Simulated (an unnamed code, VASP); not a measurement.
## Cross-check of H2PtO2 between VASP and the unnamed code

Aim: how closely do two programs agree when they are given the same cell, functional and k mesh? The cell is taken from a series of runs on this material, whose earlier steps may have relaxed, scaled, displaced or heated it; both programs get it as it stands.

Main program and level: unnamed code; plane waves, with VASP 6.6.1 beside it; PBE, PBEsol and LDA.

### 1. Starting point

The cell holds 5 atoms: 1 Pt, 2 O and 2 H. Its edges and angles: a = 4.145 Å, b = 4.145 Å, c = 17.230 Å, α = 90.0°, β = 90.0°, γ = 44.6°. Vacuum lies along c.

Coordinates:

```
Pt O H
1.0
     4.10729    0.55686    0.00000
     2.53507    3.27923    0.00000
     0.00000    0.00000   17.23000
Pt O H
1 2 2
Direct
  0.32812 0.34034 0.50000
  0.73943 0.75165 0.56460
  0.91681 0.92903 0.43540
  0.61027 0.62248 0.56224
  0.04598 0.05819 0.43776
```

### 2. VASP: single point, PBE

A single point takes one fixed geometry, so differences don't come from the geometry; what else differs is listed under the comparison.

Lines of VASP's logs that name or quote its potential files are left out.

Contents of INCAR:

```
SYSTEM = H2PtO2
PREC = Accurate
ENCUT = 520
EDIFF = 1E-06
NELM = 120
ISMEAR = 0
SIGMA = 0.01
LREAL = .FALSE.
ALGO = Normal
GGA = PE
NBANDS = 18
LASPH = .TRUE.
LORBIT = 11
LWAVE = .FALSE.
LCHARG = .FALSE.
ISIF = 2
GGA_COMPAT = .FALSE.
EFERMI = MIDGAP
KPAR = 2
```

Contents of POSCAR:

```
H2PtO2
1.0
    4.1072855214      0.5568599847      0.0000000000
    2.5350680492      3.2792251193      0.0000000000
    0.0000000000      0.0000000000     17.2300000000
Pt O H
1 2 2
Direct
    0.3281230034      0.3403363966      0.5000000000
    0.7394335313      0.7516469245      0.5646035385
    0.9168124755      0.9290258687      0.4353964615
    0.6102707642      0.6224841573      0.5622384243
    0.0459752427      0.0581886358      0.4377615757
```

Contents of KPOINTS:

```
Automatic mesh
0
Gamma
9 9 1
0 0 0
```

The projector-augmented-wave data sets are Pt, O and H (PBE family, release 64).

The run is started by

```sh
$ mpirun -np 2 vasp_std
```

Numbers of over 12 decimals in the logs are rounded to 6 here.

Log:

```text
[banner, memory and clock lines left out]
running    2 mpi-ranks, on    1 nodes
 distrk:  each k-point on    1 cores,    2 groups
 distr:  one band on    1 cores,    1 groups

 POSCAR found type information on POSCAR PtO H
 POSCAR found :  3 types and       5 ions
 LDA part: xc-table for (Slater+PW92), standard interpolation
 POSCAR, INCAR and KPOINTS ok, starting setup
 FFT: planning ... GRIDC
 FFT: planning ... GRID_SOFT
 FFT: planning ... GRID
 WAVECAR not read
 entering main loop
       N       E                     dE             d eps       ncg     rms          rms(c)
DAV:   1     0.192788768184E+03    0.19279E+03   -0.95186E+03   916   0.102E+03
DAV:   2    -0.450382147670E+01   -0.19729E+03   -0.18893E+03  1286   0.226E+02
DAV:   3    -0.287336558796E+02   -0.24230E+02   -0.24035E+02  1148   0.965E+01
DAV:   4    -0.291417946222E+02   -0.40814E+00   -0.40757E+00  1148   0.140E+01
DAV:   5    -0.291472813750E+02   -0.54868E-02   -0.54858E-02  1112   0.147E+00    0.205E+01
DAV:   6    -0.262004758775E+02    0.29468E+01   -0.16703E+01   958   0.330E+01    0.107E+01
DAV:   7    -0.259505108424E+02    0.24997E+00   -0.23346E+00  1026   0.154E+01    0.675E+00
DAV:   8    -0.259090567881E+02    0.41454E-01   -0.21618E-01  1160   0.462E+00    0.712E-01
DAV:   9    -0.259036557303E+02    0.54011E-02   -0.31944E-02  1106   0.137E+00    0.291E-01
DAV:  10    -0.259038694211E+02   -0.21369E-03   -0.19353E-03  1128   0.336E-01    0.160E-01
DAV:  11    -0.259040379401E+02   -0.16852E-03   -0.42941E-04   996   0.182E-01    0.531E-02
DAV:  12    -0.259040977551E+02   -0.59815E-04   -0.76547E-05  1004   0.707E-02    0.125E-02
DAV:  13    -0.259041311315E+02   -0.33376E-04   -0.90282E-06  1034   0.173E-02    0.101E-02
DAV:  14    -0.259041647106E+02   -0.33579E-04   -0.40249E-06  1062   0.122E-02    0.525E-03
DAV:  15    -0.259042206100E+02   -0.55899E-04   -0.57835E-06  1064   0.122E-02    0.248E-03
DAV:  16    -0.259042386012E+02   -0.17991E-04   -0.69342E-07   940   0.473E-03    0.125E-03
DAV:  17    -0.259042513571E+02   -0.12756E-04   -0.15547E-06   960   0.452E-03    0.689E-04
DAV:  18    -0.259042578060E+02   -0.64490E-05   -0.23631E-07   904   0.213E-03    0.302E-04
DAV:  19    -0.259042625937E+02   -0.47877E-05   -0.11582E-07   762   0.141E-03    0.371E-04
DAV:  20    -0.259042656170E+02   -0.30233E-05   -0.98982E-08   814   0.120E-03    0.194E-04
DAV:  21    -0.259042662988E+02   -0.68179E-06   -0.14258E-08   858   0.500E-04
   1 F= -.25904266E+02 E0= -.25904266E+02  d E =0.000000E+00
```

From OUTCAR (step 2):

```text
ion  position               nearest neighbor table
   1  0.328  0.340  0.500-   3 2.04   2 2.04   2 2.04   3 2.04
   2  0.739  0.752  0.565-   4 0.99   1 2.04   1 2.04
   3  0.917  0.929  0.435-   5 0.99   1 2.04   1 2.04
   4  0.610  0.622  0.562-   2 0.99
   5  0.046  0.058  0.438-   3 0.99

  LATTYP: Found a base centered orthorhombic cell.
 ALAT       =     3.1437461262
 B/A-ratio  =     2.4399201585
 C/A-ratio  =     5.4807224592

 Subroutine GETGRP returns: Found  4 space group operations
 (whereof  1 operations were pure point group operations)

The static configuration has the point symmetry C_1 .
 The point group associated with its full space group is C_2h.

 Found     25 irreducible k-points:

   k-points           NKPTS =     25   k-points in BZ     NKDIM =     25   number of bands    NBANDS=     18

   dimension x,y,z NGX =    32 NGY =   32 NGZ =  128
   dimension x,y,z NGXF=    64 NGYF=   64 NGZF=  256

   ENCUT  =  520.0 eV  38.22 Ry    6.18 a.u.   7.71  7.71 32.04*2*pi/ulx,y,z

   NELECT =      24.0000    total number of electrons

 k-points in reciprocal lattice and weights: Automatic mesh
   0.00000000  0.00000000  0.00000000       0.012
   0.11111111  0.00000000  0.00000000       0.049
   0.22222222  0.00000000  0.00000000       0.049
   0.33333333 -0.00000000  0.00000000       0.049
   0.44444444  0.00000000  0.00000000       0.049
   0.11111111  0.11111111  0.00000000       0.025
   0.22222222  0.11111111  0.00000000       0.049
   0.33333333  0.11111111  0.00000000       0.049
   0.44444444  0.11111111  0.00000000       0.049
[...]
0.44444444  0.44444444  0.00000000       0.025
  -0.44444444  0.44444444  0.00000000       0.025

 average (electrostatic) potential at core
       1 -77.2079       2 -80.0805       3 -80.0805       4 -43.2597       5 -43.2598

 E-fermi :  -2.8332

 k-point     1 :       0.0000    0.0000    0.0000
  band No.  band energies     occupation
    ...
      8      -6.7865      2.00000
      9      -5.9155      2.00000
     10      -5.3347      2.00000
     11      -5.1804      2.00000
     12      -4.0299      2.00000
     13      -0.6246      0.00000
     14      -0.5780      0.00000
     15      -0.1048      0.00000
     16       2.0631      0.00000
     17       2.2113      0.00000
    ...

 k-point     2 :       0.1111    0.0000    0.0000
  band No.  band energies     occupation
    ...
      8      -6.8490      2.00000
      9      -5.7960      2.00000
     10      -5.1217      2.00000
     11      -5.0492      2.00000
     12      -4.0634      2.00000
     13      -1.0502      0.00000
     14      -0.3990      0.00000
     15       0.3670      0.00000
     16       2.2620      0.00000
     17       2.4395      0.00000
    ...

 k-point     3 :       0.2222    0.0000    0.0000
  band No.  band energies     occupation
    ...
      8      -7.0145      2.00000
      9      -5.5754      2.00000
     10      -5.0316      2.00000
     11      -4.7860      2.00000
     12      -4.1725      2.00000
     13      -1.5391      0.00000
     14       0.0822      0.00000
     15       1.1772      0.00000
     16       2.8497      0.00000
     17       3.0775      0.00000
    ...

  Total        0.1024100      0.0873279     -0.0271310      0.0130691     -0.0396554     -0.0686522
  in kB        0.7898183      0.6735003     -0.2092425      0.1007932     -0.3058352     -0.5294676
  external PRESSURE =       0.4180254 kB  Pullay stress =       0.0000000 kB

  energy-cutoff  :      520.00
  volume of cell :      207.74
      direct lattice vectors                 reciprocal lattice vectors
     4.107285521  0.556859985  0.000000000     0.271976060 -0.210256324  0.000000000
     2.535068049  3.279225119  0.000000000    -0.046185480  0.340654665  0.000000000
     0.000000000  0.000000000 17.230000000     0.000000000  0.000000000  0.058038305

 POSITION                                       TOTAL-FORCE (eV/Angst)
 -----------------------------------------------------------------------------------
      2.21047      1.29876      8.61500        -0.000000      0.000000      0.000000
      4.94254      2.87658      9.72812         0.048643      0.028092      0.021340
      6.12075      3.55702      7.50188        -0.048643     -0.028092     -0.021340
      4.08460      2.38110      9.68737        -0.081651     -0.047155      0.008864
      0.33635      0.21642      7.54263         0.081651      0.047155     -0.008864
 -----------------------------------------------------------------------------------
    total drift:                                0.000010      0.000008     -0.000011

  FREE ENERGIE OF THE ION-ELECTRON SYSTEM (eV)
  ---------------------------------------------------
  free  energy   TOTEN  =       -25.9042662988 eV

  energy  without entropy=      -25.9042662988  energy(sigma->0) =      -25.90426630

 total charge
# of ion       s       p       d       tot
------------------------------------------
    1        0.661   0.514   8.070   9.245
    2        1.561   3.491   0.000   5.053
    3        1.561   3.491   0.000   5.053
    4        0.596   0.116   0.000   0.712
    5        0.596   0.116   0.000   0.712
--------------------------------------------------
tot          4.976   7.729   8.070  20.775

[... 3 further parts left out ...]
```

### 3. The unnamed code: single point, PBE

The unnamed code runs on its default PAW (the set named soft_2) files.

The same cell, functional and mesh now go to the unnamed code, which takes its cutoff from its data sets.

Contents of input.yaml:

```yaml
crystal:
  lattice:
    - [4.1072855214, 0.5568599847, 0.0]
    - [2.5350680492, 3.2792251193, 0.0]
    - [0.0, 0.0, 17.23]
  atoms:
    - { symbol: Pt, position: [0.3281230034, 0.3403363966, 0.5] }
    - { symbol: O, position: [-0.260566468, -0.2483530762, 0.5646035385] }
    - { symbol: O, position: [0.9168124762, 0.929025868, 0.4353964615] }
    - { symbol: H, position: [0.6102707549, -0.3775158334, 0.5622384243] }
    - { symbol: H, position: [1.0459752334, 1.0581886451, 0.4377615757] }
kpoints:
  mp_grid: { grid: [9, 9, 1] }
scf:
  occupations: { method: fixed }
hamiltonian:
  xc: pbe
  pseudopotentials: { kind: paw }
output:
  optics:
    e_range: [0, 12]
    de: 0.05
    sigma: 0.05
    nscf_kmesh: { grid: [12, 12, 1] }
    bands: { spectra_wanted_up_to: 12 }
```

The run is started by

```sh
$ dft run input.yaml --threads 4 --pin off --max-ram 8192MiB --backend cpu --events-out ev --progress --plain --runs-dir out
```

Log:

```text
Engine: dft, x86_64-unknown-linux-gnu
Pseudopotentials: kind: paw
Pseudopotential: Pt, paw, valence charge 18, recommended cutoff 420 eV (normal), Pt.paw
Pseudopotential: O, paw, valence charge 6, recommended cutoff 420 eV (normal), O.paw
Pseudopotential: H, paw, valence charge 1, recommended cutoff 420 eV (normal), H.paw
Functional definition: PBE
  parameter kappa = 0.804
  parameter beta = 0.066725
  exchange = pbe_x(kappa = kappa, mu = beta*pi^2/3)
  correlation = pbe_c(beta = beta)
Crystal: 5 atoms, lattice volume = 207.743 Å³
Basis set: ecut = 420 eV, 4049 PW (Γ)
Bands: 21, of which v1, the nominal top of the filled ones, is band 16 counted from 1 (15 counted from 0)
Symmetry: 4 space group operations
Space group: C2/m (ITA 12), of the structure as read, at distance tolerance 5.9e-5 Å
k-points: 25 of 81
Non-local potential: Pt, projectors of the file, l = 0: 3, l = 1: 2, l = 2: 2, l = 3: 1
Non-local potential: O, projectors of the file, l = 0: 2, l = 1: 2, l = 2: 1
Non-local potential: H, projectors of the file, l = 0: 2, l = 1: 1
PAW form: soft (Blöchl's): semilocal exchange-correlation on the pseudo side does not see the compensation charge
PAW one-centre angular grid: Pt, 590 points (default); XC on 64 Gauss nodes
PAW one-centre angular grid: O, 110 points (default); XC on 64 Gauss nodes
PAW one-centre angular grid: H, 110 points (default); XC on 64 Gauss nodes
Initial density: superposition of atomic densities (neutral atoms: chi_scale 0, normalization atom), corrected by the library's trained network
Initial wavefunctions: pseudopotential atomic-orbital guess
Functional: x = pbe(κ = 0.804, μ = 0.219515), c = pbe(β = 0.066725)
SCF iter   1: F=—  HF=-13687.790616 eV  |F-HF|=—  |Δ(HF+E_count)|=         —  Δρ=4.43e-3  dr2=4.73e-2  ethr=1.77e-3  ⟨swp⟩=4.7  Hψ=2213  notcnv=0  defer=73
preconditioner: auto → Resta (q_TF=auto, 1.998 Å⁻¹)  ε∞=2.1  [insulator: Δε(μ)=2.263 eV  Ē_g=11.998 eV  n_scr=24 (ndim 8)  ℏωp=12.6 eV  f_vac=0.729  ε∞_Penn≈2.1  vacuum switching on, ρ_ref=1.0e-2 e/Å³]
SCF iter   2: F=—  HF=-13687.783880 eV  |F-HF|=—  |Δ(HF+E_count)|=   6.74e-3  Δρ=2.75e-3  dr2=1.16e-2  ethr=1.48e-4  ⟨swp⟩=3.0  Hψ=1077  notcnv=0  defer=75
SCF iter   3: F=—  HF=-13687.781860 eV  |F-HF|=—  |Δ(HF+E_count)|=   2.02e-3  Δρ=9.84e-4  dr2=1.73e-3  ethr=3.63e-5  ⟨swp⟩=2.1  Hψ=803  notcnv=0  defer=75
SCF iter   4: F=—  HF=-13687.781840 eV  |F-HF|=—  |Δ(HF+E_count)|=   2.07e-5  Δρ=3.63e-4  dr2=2.09e-4  ethr=5.41e-6  ⟨swp⟩=2.2  Hψ=809  notcnv=0  defer=75
SCF iter   5: F=—  HF=-13687.781900 eV  |F-HF|=—  |Δ(HF+E_count)|=   6.00e-5  Δρ=8.63e-5  dr2=1.07e-5  ethr=6.54e-7  ⟨swp⟩=2.0  Hψ=789  notcnv=0  defer=75
SCF iter   6: F=—  HF=-13687.781917 eV  |F-HF|=—  |Δ(HF+E_count)|=   1.70e-5  Δρ=1.52e-5  dr2=3.27e-7  ethr=3.34e-8  ⟨swp⟩=2.2  Hψ=846  notcnv=0  defer=56
SCF iter   7: F=—  HF=-13687.781945 eV  |F-HF|=—  |Δ(HF+E_count)|=   2.83e-5  Δρ=3.46e-6  dr2=1.64e-8  ethr=1.02e-9  ⟨swp⟩=2.0  Hψ=791  notcnv=0  defer=45
SCF iter   8: F=—  HF=-13687.781945 eV  |F-HF|=—  |Δ(HF+E_count)|=   1.45e-8  Δρ=5.05e-7  dr2=3.03e-10  ethr=5.13e-11  ⟨swp⟩=2.2  Hψ=860  notcnv=0  defer=45
SCF iter   9: F=-13687.781945 eV  HF=-13687.781945 eV  |F-HF|=7.28e-12  |Δ(HF+E_count)|=  4.55e-10  Δρ=7.17e-8  dr2=4.49e-12  ethr=1.00e-12  ⟨swp⟩=10.8  Hψ=2657  notcnv=0
SCF 1 converged in 9 iterations: F = -13687.781945 eV  dr2 = 4.49e-12
  greatest PAW one-centre occupation: 1.000 electrons in one spin orbital (limit 2), on the Pt atom at site 0 (counted from 0), in its partial waves of l = 0
NSCF: frozen V_eff on 43 k-points
NSCF: frozen V_eff on 1 k-points
[...]
output.optics: what the bands over the 42 summed would add to eps1, eps2 and the energy-loss function is held between a lower and an upper bound (11 Lanczos steps). eps1, eps2 and their loss function (loss_summed_bands) are given on every row as the summed bands alone make them. Along an axis, on a row where the two bounds hold the loss function to about 1 % of the greater of itself and 0.5 % of |1/eps|, its cell (loss_completed) is given, with the completed eps1 and eps2 that it is formed of (a cell that is left empty reads nan in the table and null in the record). The two bounds hold it so along every axis on all 241 rows up to 12.000 eV. [rest of the remark cut]
SCF converged after 9 iterations
Free energy (F): -13687.781945 eV
Harris-Foulkes:  -13687.781945 eV  (|F-HF|=7.28e-12)
Internal energy: -13687.781945 eV  (E = F + TS)
E sigma→0 (E₀):  -13687.781945 eV
Fermi energy:    -2.791511 eV
--- Per-component energies (eV) ---
  E_band       = -749.258475
  E_kinetic    = 1012.602425
  E_local      = -18436.648300  (includes V_loc(G=0)·N_el)
  E_nonlocal   = 300.624047
  E_hartree    = 8623.016791
  E_xc         = -424.217206
  E_vxc        = -510.072395  (∫ρ·V_xc dr)
  E_paw        = -9771.599328  (= ΣΔE_a)
  E_vpaw       = -361.800612  (= ΣTr[D̂ρ^β])
  E_aug_tail   = 0.002752  (compensation charges beyond the density's cutoff)
  E_ewald      = 5008.436874
  E_smearing   = -0.000000  (= −TS)
  E_closure    = -0.000000  (closes the sum)
  Σ components = -13687.781945   (vs F -13687.781945, Δ=0.00e0)
--- Band table (eV; the first three rows and the last of 25) ---
  k-point 0: bands = [... 12 lower, -4.7884, -4.1656, -4.0446, -2.9018, 0.5633, 0.5711, 1.0249, 3.1647, ... 1 higher]
  k-point 1: bands = [... 12 lower, -4.6694, -3.9626, -3.9070, -2.9308, 0.1294, 0.7488, 1.5059, 3.3645, ... 1 higher]
  k-point 2: bands = [... 12 lower, -4.4484, -3.8780, -3.6516, -3.0254, -0.3548, 1.2254, 2.3164, 3.9554, ... 1 higher]
  k-point 24: bands = [... 12 lower, -4.0208, -3.9620, -3.8266, -2.8581, 0.1715, 1.5426, 3.4333, 4.5758, ... 1 higher]
```

Wall time 18 s (4 threads of Intel Xeon Platinum 8375C at 2.90GHz (Ice Lake), shared host); peak memory 1.1 GiB.

In the SCF lines HF is the Harris–Foulkes energy and dr2 the Hartree energy of the density residual, in eV; the loop may stop once dr2 is under the threshold and the program's other checks hold. Hψ counts applications of the Hamiltonian.

### 4. Side by side

Known differences besides the potentials themselves: fixed occupations in the unnamed code, narrow Gaussian smearing in VASP; the data sets hold 32 valence electrons in the unnamed code (on its default PAW (the set named soft_2) files) and 24 in VASP; the cutoff is 420 eV in the unnamed code and 520 eV in VASP. Total energies have different zeros and are not compared.

The two programs side by side:

```
              quantity  unnamed  VASP  difference
gap on the k mesh (eV)   2.236  2.181      +0.055
```

A gap on the mesh is an upper bound, since the band edges may lie between its points; neither run holds spin-orbit coupling, which can move the band edges of a compound of Pt. Where the cell holds vacuum, a pressure given here is an average over it and none of the material.

### 5. The unnamed code: single point, PBEsol

A single point takes one fixed geometry, so differences don't come from the geometry; what else differs is listed under the comparison.

The cell is taken from a series of runs on this material, whose earlier steps may have relaxed, scaled, displaced or heated it; both programs get it as it stands.

input.yaml: that of step 3 with these lines changed.

```diff
@@ -16,3 +16,3 @@
 hamiltonian:
-  xc: pbe
+  xc: pbesol
   pseudopotentials: { kind: paw }
```

Log:

```text
[...]
Crystal: 5 atoms, lattice volume = 207.743 Å³
Basis set: ecut = 420 eV, 4049 PW (Γ)
Bands: 21, of which v1, the nominal top of the filled ones, is band 16 counted from 1 (15 counted from 0)
Symmetry: 4 space group operations
[...]
k-points: 25 of 81
[...]
--- Band table (eV; the first three rows and the last of 25) ---
  k-point 0: bands = [... 12 lower, -4.8777, -4.2489, -4.1095, -2.9460, 0.4656, 0.5216, 0.9520, 3.1739, ... 1 higher]
  k-point 1: bands = [... 12 lower, -4.7621, -4.0272, -3.9698, -2.9779, 0.0349, 0.6874, 1.4347, 3.3763, ... 1 higher]
  k-point 2: bands = [... 12 lower, -4.5420, -3.9317, -3.7059, -3.0750, -0.4518, 1.1438, 2.2533, 3.9762, ... 1 higher]
  k-point 24: bands = [... 12 lower, -4.0972, -4.0192, -3.8857, -2.9095, 0.0646, 1.3947, 3.3464, 4.6181, ... 1 higher]
[key lines of the parts left out:]
SCF converged after 10 iterations
Free energy (F): -13534.848110 eV
Fermi energy:    -2.841550 eV
```

The job ended after 17 s (4 threads of Intel Xeon Platinum 8375C at 2.90GHz (Ice Lake), shared host; peak memory 1.1 GiB).

(Continued in part 2 of 2.)

[Lines on the potential files, build, host, timing and source positions are cut from VASP's logs without a mark.]

[Logs are printed without paths, hosts, clocks, repeated set-up lines and the standing remarks that a program may print on its own settings, such as how far it seeks lower states.]

[Hosts, paths, dates, database ids (printed as entryN), source tags and the programs' standing remarks are cut or masked in the printed files.]

[VASP runs that did not converge can be left out without a line of their own.]
